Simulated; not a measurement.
# CsH (Pm-3m): notebook

One crystal, CsH, is run at these levels: LDA, PBEsol, r2SCAN, HSE06; tasks: band structure.

Everything below comes from runs of the program. Logs are shortened: lines on timing, memory, paths and dates and some standing lists are left out, and cuts for length are marked.

**1. The structure**

It takes space group Pm-3m (No. 221, cubic). The conventional cell has a = 3.818 Å, b = 3.818 Å, c = 3.818 Å, α = 90.00°, β = 90.00°, γ = 90.00°. Cs (site symmetry m-3m) is surrounded by 8 H at 3.31 Å. H (site symmetry m-3m) is surrounded by 8 Cs at 3.31 Å.

The cell comes from a database or a generator and needn't be the stable form of this composition.

**2. Band structure, LDA**

input.yaml

```yaml
crystal:
  lattice:
    - [3.81840854, 0.0, 0.0]
    - [0.0, 3.81840854, 0.0]
    - [0.0, 0.0, 3.81840854]
  atoms:
    - { symbol: Cs, position: [0.0, 0.0, 0.0] }
    - { symbol: H, position: [0.5, 0.5, 0.5] }
hamiltonian:
  xc: lda
  pseudopotentials: { kind: paw }
kpoints:
  mp_grid: { grid: [4, 4, 4] }
  band_path:
    path:
      - [[0.0, 0.0, 0.0], [0.0, 0.5, 0.0], [0.5, 0.5, 0.0], [0.0, 0.0, 0.0], [0.5, 0.5, 0.5], [0.0, 0.5, 0.0]]
      - [[0.5, 0.5, 0.0], [0.5, 0.5, 0.5]]
    npoints: 14
scf:
  occupations: { method: fermi_dirac, width: 0.05 }
  n_extra_bands: 6
output:
  forces: true
  stress: true
  eigenvalues: true
  fatbands: true
  write_density: true
  write_potential: true
  elf: true
  volumetric_format: npy
```

Potentials or basis: built-in PAW.

The run is started by

```
$ dft run input.yaml --threads 2 --pin off --max-ram 5632MiB --backend cpu --events-out ev --progress --plain --runs-dir out
```

Standard output:

```text
Warning: RAYON_NUM_THREADS=2 ignored (pool sized by the plan → 2); use --threads N
scf.n_extra_bands = 6 over 5 filled bands (N_el = 10.0): the run solves 11 bands
Engine: dft, x86_64-unknown-linux-gnu
Pseudopotentials: kind: paw
Pseudopotential: Cs, paw, valence charge 9, recommended cutoff 420 eV (normal), Cs.paw
Pseudopotential: H, paw, valence charge 1, recommended cutoff 420 eV (normal), H.paw
Functional definition: SPW92
  exchange = slater_x
  correlation = pw_c
Crystal: 2 atoms, lattice volume = 55.673 Å³
Basis set: ecut = 420 eV, 1045 PW (Γ)
Bands: 11, of which v1, the nominal top of the filled ones, is band 5 counted from 1 (4 counted from 0)
Symmetry: 48 space group operations
Space group: Pm-3m (ITA 221), of the structure as read, at distance tolerance 3.8e-5 Å
k-points: 10 of 64
Non-local potential: Cs, projectors of the file, l = 0: 3, l = 1: 2, l = 2: 2, l = 3: 2
Non-local potential: H, projectors of the file, l = 0: 2, l = 1: 1
PAW form: soft (Blöchl's): semilocal exchange-correlation on the pseudo side does not see the compensation charge
PAW frozen core: Cs, regenerated for the run's functional, and the local potential with it (the file was generated under x = pbe(κ = 0.804, μ = 0.2195149727645171), c = pbe(β = 0.06672455060314922))
PAW one-centre angular grid: Cs, 194 points (default); XC on 64 Gauss nodes
PAW one-centre angular grid: H, 110 points (default); XC on 64 Gauss nodes
Initial density: superposition of atomic densities (neutral atoms: chi_scale 0, normalization atom), corrected by the library's trained network
Initial wavefunctions: pseudopotential atomic-orbital guess
Functional: x = slater, c = lda
SCF iter   1: F=—  HF=-5520.921474 eV  |F-HF|=—  |Δ(HF+E_count)|=         —  Δρ=8.49e-3  dr2=4.82e-2  ethr=1.77e-3  ⟨swp⟩=6.7  Hψ=884  notcnv=0
preconditioner: auto → none  [insulator: Δε(μ)=2.018 eV  Ē_g=12.650 eV  σ=0.050 eV  W_gap=1.00  n_scr=6 (ndim 8)  ℏωp=14.1 eV  f_vac=0.000  D(μ)=0.00/eV (n_scr^D=0)  ε∞_Penn≈2.2]
SCF iter   2: F=—  HF=-5520.904143 eV  |F-HF|=—  |Δ(HF+E_count)|=   1.73e-2  Δρ=1.54e-3  dr2=1.15e-3  ethr=4.82e-4  ⟨swp⟩=2.0  Hψ=231  notcnv=0  defer=13
SCF iter   3: F=—  HF=-5520.903910 eV  |F-HF|=—  |Δ(HF+E_count)|=   2.33e-4  Δρ=5.82e-4  dr2=1.31e-4  ethr=1.15e-5  ⟨swp⟩=1.2  Hψ=99  notcnv=0  defer=13
SCF iter   4: F=—  HF=-5520.903904 eV  |F-HF|=—  |Δ(HF+E_count)|=   6.37e-6  Δρ=9.21e-5  dr2=2.04e-6  ethr=1.31e-6  ⟨swp⟩=2.1  Hψ=136  notcnv=0  defer=13
SCF iter   5: F=—  HF=-5520.903904 eV  |F-HF|=—  |Δ(HF+E_count)|=   1.12e-7  Δρ=1.63e-5  dr2=1.41e-7  ethr=2.04e-8  ⟨swp⟩=2.1  Hψ=137  notcnv=0  defer=13
SCF iter   6: F=-5520.903904 eV  HF=-5520.903904 eV  |F-HF|=6.22e-10  |Δ(HF+E_count)|=   6.80e-8  Δρ=1.97e-6  dr2=1.70e-9  ethr=1.00e-9  ⟨swp⟩=11.6  Hψ=767  notcnv=0
SCF 1 converged in 6 iterations: F = -5520.903904 eV  dr2 = 1.70e-9
NSCF: frozen V_eff on 86 k-points
SCF converged after 6 iterations
Free energy (F): -5520.903904 eV
Harris-Foulkes:  -5520.903904 eV  (|F-HF|=6.22e-10)
Internal energy: -5520.903904 eV  (E = F + TS)
E sigma→0 (E₀):  -5520.903904 eV
Fermi energy:    5.336980 eV
--- Per-component energies (eV) ---
  E_band       = -53.905807
  E_kinetic    = 154.680734
  E_local      = -237.125391  (includes V_loc(G=0)·N_el)
  E_nonlocal   = 33.694879
  E_hartree    = 78.184793
  E_xc         = -181.461762
  E_vxc        = -137.915809  (∫ρ·V_xc dr)
  E_paw        = -4903.238604  (= ΣΔE_a)
  E_vpaw       = -23.609235  (= ΣTr[D̂ρ^β])
  E_aug_tail   = -0.000991  (compensation charges beyond the density's cutoff)
  E_ewald      = -465.908117
  E_core_change = 0.270556  (= ΣΔE_core)
  E_smearing   = -0.000000  (= −TS)
  E_closure    = -0.000000  (closes the sum)
  Σ components = -5520.903904   (vs F -5520.903904, Δ=0.00e0)
--- Forces (eV/Å), atoms counted from 1 ---
  atom   1  Cs     0.00000000     0.00000000     0.00000000
  atom   2  H      0.00000000    -0.00000000     0.00000000
  max |Σ_I F_I| component: 4.08e-30 eV/Å
--- Stress (GPa, compression-positive) ---
       -1.919559       0.000000      -0.000000
        0.000000      -1.919559       0.000000
       -0.000000       0.000000      -1.919559
  P = ⅓ Tr σ = -1.9196 GPa (-19.196 kbar)
--- Band table (eV; the first three rows and the last of 10) ---
  k-point 0: bands = ["-17.6994", "-3.6950", "-3.6950", "-3.6950", "2.1030", "7.3163", "7.3163", "11.1926", "13.5952", "13.5952", "13.5952"]
  k-point 1: bands = ["-17.6219", "-4.5603", "-3.6160", "-3.6160", "2.9361", "7.6613", "7.7434", "10.8176", "11.1638", "11.1638", "13.8074"]
  k-point 2: bands = ["-17.5415", "-5.2567", "-3.5343", "-3.5343", "3.9571", "6.5117", "8.1156", "10.1289", "10.1289", "12.7310", "14.0626"]
  k-point 9: bands = ["-17.2476", "-4.6989", "-4.6989", "-4.6989", "4.2175", "6.6997", "6.6997", "6.6997", "14.9687", "14.9687", "14.9687"]
```

fatbands.tsv:

```text
# ik	k_distance	band	e_minus_ef	cs0_l0_5S	cs0_l0_6S	cs0_l1_5P	h1_l0_1S
# fermi_ev = 5.336980
# lock_threshold_ev = 1e-12
# [0, 0, 0] at k_distance = 0.000000
# [0, 0.5, 0] at k_distance = 0.822749
# [0.5, 0.5, 0] at k_distance = 1.645498
# [0, 0, 0] at k_distance = 2.809042
# [0.5, 0.5, 0.5] at k_distance = 4.234085
# [0, 0.5, 0] at k_distance = 5.397628
# [0.5, 0.5, 0] at k_distance = 5.397628
# [0.5, 0.5, 0.5] at k_distance = 6.220377
# jumps = 71
# n_points = 86
0	0.000000	0	-23.036407	0.839167	0.159568	0.000000	0.001237
0	0.000000	1	-9.031967	0.000000	0.000000	0.999541	0.000000
0	0.000000	2	-9.031967	0.000000	0.000000	0.999541	0.000000
0	0.000000	3	-9.031967	0.000000	0.000000	0.999541	0.000000
0	0.000000	4	-3.233959	0.108423	0.489505	0.000000	0.400428
0	0.000000	5	1.979302	0.000000	0.000000	0.000000	0.000000
[... 773 lines left out ...]
70	5.397628	9	7.393990	0.000000	0.000000	0.000000	0.000000
70	5.397628	10	8.725610	0.000000	0.000000	0.000000	0.000000

71	5.397628	0	-22.728601	0.857476	0.142449	0.000000	0.000000
71	5.397628	1	-10.271060	0.000000	0.000000	0.999054	0.000000
71	5.397628	2	-10.271060	0.000000	0.000000	0.999054	0.000000
71	5.397628	3	-8.725496	0.000000	0.000000	0.999956	0.000000
71	5.397628	4	-2.428610	0.000000	0.000000	0.000000	0.869459
71	5.397628	5	3.011743	0.009820	0.068495	0.000000	0.000000
[... 157 lines left out ...]
85	6.220377	9	9.631747	0.000000	0.000000	0.000617	0.000000
85	6.220377	10	9.631747	0.000000	0.000000	0.000617	0.000000
```

Run time: 1.4 s. Hardware: 2 threads of Intel Xeon Platinum 8259CL at 2.50GHz (Skylake/Cascade Lake), shared host; peak memory 0.35 GiB.

What came out:

- Free energy: -5520.9039 eV
- Pressure: -1.9 GPa
- Band gap on the k mesh: 2.29 eV, indirect (least direct gap 2.48 eV)
- Band gap along the path: 2.29 eV, indirect (least direct gap 2.48 eV)

Levels at the corners of the path, in eV from the valence-band top:
```
point  band 3  band 4  band 5  band 6  band 7  band 8
    Γ   -7.91   -7.91   -2.11    3.10    3.10    6.98
    X   -7.75   -7.75   -0.26    2.29    3.90    5.91
    M   -9.15   -7.61   -1.31    4.13    6.23    6.43
    Γ   -7.91   -7.91   -2.11    3.10    3.10    6.98
    R   -8.92   -8.92    0.00    2.48    2.48    2.48
    X   -7.75   -7.75   -0.26    2.29    3.90    5.91
    M   -9.15   -7.61   -1.31    4.13    6.23    6.43
    R   -8.92   -8.92    0.00    2.48    2.48    2.48
```

Caveat: spin-orbit coupling is left out, which moves the levels of the heavy elements; the PAW data sets come from PBE, with cores solved anew for the run's functional, which leaves a small shift of forces and pressure. LDA gaps usually lie below the measured ones, often by a third to a half.

**3. Band structure, PBEsol**

Edit input.yaml of step 2 so:

```diff
@@ -9,3 +9,3 @@
 hamiltonian:
-  xc: lda
+  xc: pbesol
   pseudopotentials: { kind: paw }
@@ -25,6 +25,2 @@
   eigenvalues: true
-  fatbands: true
-  write_density: true
-  write_potential: true
-  elf: true
-  volumetric_format: npy
+  fatbands: false
```

Potentials or basis: built-in PAW.

The run is started by

```
$ dft run input.yaml --threads 2 --pin off --max-ram 5632MiB --backend cpu --events-out ev --progress --plain --runs-dir out
```

Standard output:

```text
Warning: RAYON_NUM_THREADS=2 ignored (pool sized by the plan → 2); use --threads N
scf.n_extra_bands = 6 over 5 filled bands (N_el = 10.0): the run solves 11 bands
Engine: dft, x86_64-unknown-linux-gnu
Pseudopotentials: kind: paw
Pseudopotential: Cs, paw, valence charge 9, recommended cutoff 420 eV (normal), Cs.paw
Pseudopotential: H, paw, valence charge 1, recommended cutoff 420 eV (normal), H.paw
Functional definition: PBEsol
  exchange = pbesol_x
  correlation = pbesol_c
Crystal: 2 atoms, lattice volume = 55.673 Å³
Basis set: ecut = 420 eV, 1045 PW (Γ), exchange–correlation on 54×54×54 points (8 copies of the dense FFT grid, shifted against one another)
Bands: 11, of which v1, the nominal top of the filled ones, is band 5 counted from 1 (4 counted from 0)
Symmetry: 48 space group operations
Space group: Pm-3m (ITA 221), of the structure as read, at distance tolerance 3.8e-5 Å
k-points: 10 of 64
Non-local potential: Cs, projectors of the file, l = 0: 3, l = 1: 2, l = 2: 2, l = 3: 2
Non-local potential: H, projectors of the file, l = 0: 2, l = 1: 1
PAW form: soft (Blöchl's): semilocal exchange-correlation on the pseudo side does not see the compensation charge
PAW frozen core: Cs, regenerated for the run's functional, and the local potential with it (the file was generated under x = pbe(κ = 0.804, μ = 0.2195149727645171), c = pbe(β = 0.06672455060314922))
PAW one-centre angular grid: Cs, 194 points (default); XC on 64 Gauss nodes
PAW one-centre angular grid: H, 110 points (default); XC on 64 Gauss nodes
Initial density: superposition of atomic densities (neutral atoms: chi_scale 0, normalization atom), corrected by the library's trained network
Initial wavefunctions: pseudopotential atomic-orbital guess
Functional: x = pbesol(κ = 0.804, μ = 0.12345679012345678), c = pbesol(β = 0.046)
SCF iter   1: F=—  HF=-5601.761974 eV  |F-HF|=—  |Δ(HF+E_count)|=         —  Δρ=5.30e-3  dr2=1.99e-2  ethr=1.77e-3  ⟨swp⟩=6.9  Hψ=900  notcnv=0  defer=1
preconditioner: auto → none  [insulator: Δε(μ)=2.271 eV  Ē_g=12.719 eV  σ=0.050 eV  W_gap=1.00  n_scr=6 (ndim 8)  ℏωp=14.1 eV  f_vac=0.000  D(μ)=0.00/eV (n_scr^D=0)  ε∞_Penn≈2.2]
SCF iter   2: F=—  HF=-5601.755089 eV  |F-HF|=—  |Δ(HF+E_count)|=   6.89e-3  Δρ=1.02e-3  dr2=6.75e-4  ethr=1.99e-4  ⟨swp⟩=2.0  Hψ=228  notcnv=0  defer=12
SCF iter   3: F=—  HF=-5601.754961 eV  |F-HF|=—  |Δ(HF+E_count)|=   1.28e-4  Δρ=3.07e-4  dr2=4.96e-5  ethr=6.75e-6  ⟨swp⟩=1.9  Hψ=133  notcnv=0  defer=12
SCF iter   4: F=—  HF=-5601.754980 eV  |F-HF|=—  |Δ(HF+E_count)|=   1.88e-5  Δρ=6.78e-5  dr2=1.37e-6  ethr=4.96e-7  ⟨swp⟩=2.9  Hψ=144  notcnv=0  defer=12
iter 5 did not close the SCF: its close was put off for the readings that it lacked (scf_convergence_deferred on its scf_iter line)
SCF iter   5: F=-5601.754982 eV  HF=-5601.754982 eV  |F-HF|=1.35e-8  |Δ(HF+E_count)|=   1.77e-6  Δρ=6.06e-6  dr2=2.35e-8  ethr=1.37e-8  ⟨swp⟩=2.1  Hψ=137  notcnv=0  defer=12
SCF iter   6: F=-5601.754982 eV  HF=-5601.754982 eV  |F-HF|=1.82e-12  |Δ(HF+E_count)|=   9.98e-9  Δρ=6.23e-7  dr2=1.53e-10  ethr=2.35e-10  ⟨swp⟩=5.8  Hψ=542  notcnv=0
SCF 1 converged in 6 iterations: F = -5601.754982 eV  dr2 = 1.53e-10
NSCF: frozen V_eff on 86 k-points
SCF converged after 6 iterations
Free energy (F): -5601.754982 eV
Harris-Foulkes:  -5601.754982 eV  (|F-HF|=1.82e-12)
Internal energy: -5601.754982 eV  (E = F + TS)
E sigma→0 (E₀):  -5601.754982 eV
Fermi energy:    5.532942 eV
--- Per-component energies (eV) ---
  E_band       = -52.303576
  E_kinetic    = 154.892492
  E_local      = -235.983683  (includes V_loc(G=0)·N_el)
  E_nonlocal   = 32.340023
  E_hartree    = 78.162696
  E_xc         = -181.544363
  E_vxc        = -137.705470  (∫ρ·V_xc dr)
  E_paw        = -4983.857175  (= ΣΔE_a)
  E_vpaw       = -22.171234  (= ΣTr[D̂ρ^β])
  E_aug_tail   = -0.001014  (compensation charges beyond the density's cutoff)
  E_ewald      = -465.908117
  E_core_change = 0.144160  (= ΣΔE_core)
  E_smearing   = -0.000000  (= −TS)
  E_closure    = -0.000000  (closes the sum)
  Σ components = -5601.754982   (vs F -5601.754982, Δ=0.00e0)
--- Forces (eV/Å), atoms counted from 1 ---
  atom   1  Cs    -0.00000000    -0.00000000     0.00000000
  atom   2  H      0.00000000    -0.00000000    -0.00000000
  max |Σ_I F_I| component: 8.59e-31 eV/Å
--- Stress (GPa, compression-positive) ---
       -0.900945       0.000000       0.000000
       -0.000000      -0.900945       0.000000
        0.000000       0.000000      -0.900945
  P = ⅓ Tr σ = -0.9009 GPa (-9.009 kbar)
--- Band table (eV; the first three rows and the last of 10) ---
  k-point 0: bands = ["-17.4990", "-3.5516", "-3.5516", "-3.5516", "2.2817", "7.5669", "7.5669", "11.4256", "13.7584", "13.7584", "13.7584"]
  k-point 1: bands = ["-17.4217", "-4.4019", "-3.4738", "-3.4738", "3.0954", "7.9140", "7.9831", "11.0680", "11.3652", "11.3652", "13.9674"]
  k-point 2: bands = ["-17.3417", "-5.0894", "-3.3935", "-3.3935", "4.0774", "6.7875", "8.3723", "10.3356", "10.3356", "12.9507", "14.2174"]
  k-point 9: bands = ["-17.0492", "-4.5382", "-4.5382", "-4.5382", "4.3364", "6.9135", "6.9135", "6.9135", "15.2772", "15.2772", "15.2772"]
```

bands.tsv:

```text
# k_distance	band_0	band_1	band_2	band_3	band_4	band_5	band_6	band_7	band_8	band_9	band_10
# fermi_ev = 5.532942
# lock_threshold_ev = 1e-6
[... 93 lines left out ...]
5.867771	-22.638962	-10.164304	-10.164304	-9.615035	-1.857864	2.233500	2.233500	2.727044	5.971443	9.125752	9.125752
5.926538	-22.623658	-10.139368	-10.139368	-9.743557	-1.713927	1.978142	1.978142	2.379603	6.624120	9.337690	9.337690
5.985306	-22.609840	-10.116747	-10.116747	-9.855829	-1.567612	1.765850	1.765850	2.062705	7.308698	9.494581	9.494582
6.044074	-22.598233	-10.097669	-10.097669	-9.947551	-1.428159	1.598562	1.598562	1.788314	8.011588	9.607710	9.607710
6.102842	-22.589459	-10.083200	-10.083200	-10.015410	-1.308845	1.477868	1.477868	1.571469	8.712790	9.684615	9.684615
6.161610	-22.583995	-10.074168	-10.074168	-10.057059	-1.226366	1.404960	1.404960	1.430059	9.367378	9.729479	9.729479
6.220377	-22.582139	-10.071097	-10.071097	-10.071097	-1.196552	1.380575	1.380575	1.380575	9.744250	9.744250	9.744250
```

Wall time 1.2 s (2 threads of Intel Xeon Platinum 8259CL at 2.50GHz (Skylake/Cascade Lake), shared host); peak memory 0.34 GiB.

What came out:

- Free energy: -5601.7550 eV
- Pressure: -0.9 GPa
- Band gap on the k mesh: 2.45 eV, indirect (least direct gap 2.58 eV)
- Band gap along the path: 2.45 eV, indirect (least direct gap 2.58 eV)

Levels at the corners of the path, in eV from the valence-band top:
```
point  band 2  band 3  band 4  band 5  band 6  band 7  band 8  band 9
    Γ   -7.89   -7.89   -7.89   -2.05    3.23    3.23    7.09    9.42
    X   -9.43   -7.73   -7.73   -0.26    2.45    4.04    6.00    6.00
    M   -9.11   -9.11   -7.59   -1.28    4.29    6.27    6.52    6.52
    Γ   -7.89   -7.89   -7.89   -2.05    3.23    3.23    7.09    9.42
    R   -8.87   -8.87   -8.87    0.00    2.58    2.58    2.58   10.94
    X   -9.43   -7.73   -7.73   -0.26    2.45    4.04    6.00    6.00
    M   -9.11   -9.11   -7.59   -1.28    4.29    6.27    6.52    6.52
    R   -8.87   -8.87   -8.87    0.00    2.58    2.58    2.58   10.94
```

Caveat: spin-orbit coupling is left out, which moves the levels of the heavy elements; the PAW data sets come from PBE, with cores solved anew for the run's functional, which leaves a small shift of forces and pressure.

**4. Band structure, r2SCAN**

Edit input.yaml of step 3 so:

```diff
@@ -9,3 +9,3 @@
 hamiltonian:
-  xc: pbesol
+  xc: r2scan
   pseudopotentials: { kind: paw }
```

The run is started by

```
$ dft run input.yaml --threads 2 --pin off --max-ram 5632MiB --backend cpu --events-out ev --progress --plain --runs-dir out
```

Wall time 2.4 s (2 threads of Intel Xeon Platinum 8259CL at 2.50GHz (Skylake/Cascade Lake), shared host); peak memory 0.45 GiB.

It converged, with:

```
Free energy             : -5702.3602 eV
Pressure                : 0.0 GPa
Band gap on the k mesh  : 3.18 eV, direct
Band gap along the path : 3.18 eV, direct
```

Levels at the corners of the path, in eV from the valence-band top:
| point | band 1 | band 2 | band 3 | band 4 | band 5 | band 6 | band 7 | band 8 | band 9 | band 10 |
| --- | --- | --- | --- | --- | --- | --- | --- | --- | --- | --- |
| Γ | -22.44 | -8.15 | -8.15 | -8.15 | -1.87 | 3.84 | 3.84 | 8.01 | 10.06 | 10.06 |
| X | -22.28 | -9.67 | -7.99 | -7.99 | -0.23 | 3.24 | 4.63 | 6.63 | 6.63 | 9.54 |
| M | -22.12 | -9.35 | -9.35 | -7.85 | -1.19 | 5.03 | 6.88 | 7.32 | 7.32 | 7.61 |
| Γ | -22.44 | -8.15 | -8.15 | -8.15 | -1.87 | 3.84 | 3.84 | 8.01 | 10.06 | 10.06 |
| R | -21.97 | -9.13 | -9.13 | -9.13 | 0.00 | 3.18 | 3.18 | 3.18 | 12.07 | 12.07 |
| X | -22.28 | -9.67 | -7.99 | -7.99 | -0.23 | 3.24 | 4.63 | 6.63 | 6.63 | 9.54 |
| M | -22.12 | -9.35 | -9.35 | -7.85 | -1.19 | 5.03 | 6.88 | 7.32 | 7.32 | 7.61 |
| R | -21.97 | -9.13 | -9.13 | -9.13 | 0.00 | 3.18 | 3.18 | 3.18 | 12.07 | 12.07 |

Caveat: spin-orbit coupling is left out, which moves the levels of the heavy elements; the PAW data sets come from PBE, with cores solved anew for the run's functional, which leaves a small shift of forces and pressure.

**5. Band structure, HSE06**

Edit input.yaml of step 4 so:

```diff
@@ -9,3 +9,3 @@
 hamiltonian:
-  xc: r2scan
+  xc: hse06
   pseudopotentials: { kind: paw }
@@ -17,3 +17,3 @@
       - [[0.5, 0.5, 0.0], [0.5, 0.5, 0.5]]
-    npoints: 14
+    npoints: 4
 scf:
@@ -26 +26,5 @@
   fatbands: false
+  write_density: true
+  write_potential: true
+  elf: true
+  volumetric_format: npy
```

The run is started by

```
$ dft run input.yaml --threads 2 --pin off --max-ram 5632MiB --backend cpu --events-out ev --progress --plain --runs-dir out
```

Wall time 62 s (2 threads of Intel Xeon Platinum 8259CL at 2.50GHz (Skylake/Cascade Lake), shared host); peak memory 0.74 GiB.

The run converged. Its results:

```yaml
Free_energy: -5691.8749 eV
Pressure: 0.2 GPa
Band_gap_on_the_k_mesh: 3.61 eV, indirect (least direct gap 3.66 eV)
Band_gap_along_the_path: 3.61 eV, indirect (least direct gap 3.66 eV)
```

Levels at the corners of the path, in eV from the valence-band top:
```tsv
point	band 3	band 4	band 5	band 6	band 7	band 8
Γ	-8.35	-8.35	-2.11	4.40	4.40	8.44
X	-8.18	-8.18	-0.29	3.61	5.23	7.22
M	-9.62	-8.03	-1.29	5.54	7.49	7.76
Γ	-8.35	-8.35	-2.11	4.40	4.40	8.44
R	-9.38	-9.38	0.00	3.66	3.66	3.66
X	-8.18	-8.18	-0.29	3.61	5.23	7.22
M	-9.62	-8.03	-1.29	5.54	7.49	7.76
R	-9.38	-9.38	0.00	3.66	3.66	3.66
```

Caveat: spin-orbit coupling is left out, which moves the levels of the heavy elements; the PAW data sets come from PBE, with cores solved anew for the run's functional, which leaves a small shift of forces and pressure; the thresholds are loose for stress.

**6. The runs side by side**

| level | cutoff (eV) | points for each segment of the path | gap on the mesh (eV) | pressure (GPa) |
| --- | --- | --- | --- | --- |
| LDA | 420 | 14 | 2.29 | -1.9 |
| PBEsol | 420 | 14 | 2.45 | -0.9 |
| r2SCAN | 500 | 14 | 3.18 | 0.0 |
| HSE06 | 420 | 4 | 3.61 | 0.2 |

Alike in all rows: task band structure; potentials or basis built-in PAW; no spin polarisation; cell as given; k mesh 4 × 4 × 4; smearing fermi-dirac 0.05 eV.

On the cell as given the gap runs from 2.29 eV (LDA) to 3.61 eV (HSE06). The pressure there spans -1.9 GPa (LDA) to 0.2 GPa (HSE06); a positive pressure means that this level wants a larger cell, a negative one a smaller.

Caveats: spin-orbit coupling is left out, which moves the levels of the heavy elements; the PAW data sets come from PBE, with cores solved anew for the run's functional, which leaves a small shift of forces and pressure; the thresholds are loose for stress (some runs).

Absolute energies hang on the potentials; compare differences alone.
